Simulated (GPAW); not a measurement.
The system is CSO.

```xyz
3
Lattice="3.2940 1.9018 2.0235 -3.2940 1.9018 2.0235 0.0000 -3.8036 2.0235" Properties=species:S:1:pos:R:3 pbc="T T T"
S     0.0000    0.0000    3.2842
O     0.0000    0.0000    6.0189
C     0.0000    0.0000    4.8425
```

The cell comes from a database or a generator and needn't be the stable form of this composition.

| Item | Value |
| --- | --- |
| Program | GPAW 26.7.0 |
| Task | single point |
| Functional | PBEsol |
| Potentials or basis | PAW data sets generated in the run's folder for this functional |
| Cutoff | 800 eV |
| Basis | pw |
| k mesh | 7 × 7 × 7 |
| Occupations | fermi-dirac, width 0.05 eV |
| Spin | no spin polarisation |

On this cell: pressure -0.5 GPa; largest force 0.865 eV/Å; band gap on the k mesh 4.91 eV, indirect (least direct gap 5.04 eV).

The same run follows on a disturbed copy (atoms moved at random, drawn with an rms of 0.05 Å):

```
S O C
1.0
     3.29399    1.90179    2.02352
    -3.29399    1.90179    2.02352
     0.00000   -3.80357    2.02352
S O C
1 1 1
Cartesian
  -0.0152 0.0030 3.2736
  -0.0321 -0.0177 6.0385
  -0.0124 0.0357 4.8713
```

Question: What changes?

Answer: The energy moves by +10.6 meV/atom; pressure -2.0 GPa; largest force 1.466 eV/Å; band gap on the k mesh 4.67 eV, indirect (least direct gap 4.80 eV).

Forces on the atoms (eV/Å):
```
S    0.043  0.182  1.454
O    0.061  0.212 -0.190
C   -0.105 -0.395 -1.264
```

Stress tensor (GPa, compression positive):
```
-0.17 -0.01  0.00
-0.01 -0.19 -0.08
 0.00 -0.08 -5.56
```

Caveats: an odd mesh through Γ misses points on the zone boundary, where band edges often lie.

Time and hardware: of two timed runs behind this (PBEsol single point; inputs of 3 atoms), the shorter needed 1.9 min of wall time and the longer 6.6 min, on one thread of Intel Xeon at 2.5 GHz (Skylake/Cascade Lake). The hosts were shared, so the times are rough.
